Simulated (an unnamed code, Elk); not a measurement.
# Pt (Fm-3m): two all-electron programs compared

```xyz
1
Lattice="0.0000 1.9609 1.9609 1.9609 0.0000 1.9609 1.9609 1.9609 0.0000" Properties=species:S:1:pos:R:3 pbc="T T T"
Pt    0.0000    0.0000    0.0000
```

Cell and positions are as listed in the database, not relaxed. Both programs use PBEsol, scalar-relativistic bands, a 12×12×12 mesh for the density and a 20×20×20 mesh for the levels. Elk 11.2.3 with local patches: APW+lo, RKmax 7.5, extra and conduction local orbitals on the fine mesh. The unnamed code: LAPW with a basis error target of 1 meV/atom.

Q: How do the interband spectra along x compare, as means of ε₂ over windows of 3 eV (independent particles; Gaussian lines of σ = 0.15 eV in the unnamed code, Lorentzian lines of half width 0.14 eV in Elk)?

A: 

```
window (eV)   Elk  unnamed  unnamed/Elk
     3 to 6  6.20    6.03        0.97
     6 to 9  4.64    4.62        0.99
    9 to 12  3.87    3.91        1.01
   12 to 15  2.63    2.63        1.00
   15 to 18  2.29    2.22        0.97
```

Lorentzian tails move some weight between windows, most of all next to a gap or a strong peak.

Q: And the Drude plasma energy along x?

A: Elk's sum at the mesh points (smearing 0.14 eV) gives 8.86 eV, the unnamed code's at the mesh points (smearing 0.027 eV) 7.48 eV, and a sum over the unnamed code's slopes with each state quadratic over its cell 8.94 eV. Sums at mesh points hang on mesh and smearing, so their spread is mostly sampling and not basis.

Known limits: no spin-orbit coupling on heavy atoms; large density of states at the Fermi level, a magnetic or distorted state may lie lower; these sums move with the mesh, by several per cent and more for small sheets.

Wall times: PBEsol band structure in the unnamed code, 33 s, on one thread of Intel Xeon 6975P-C (Granite Rapids). The hosts were shared with other jobs. The unnamed code was a development build.
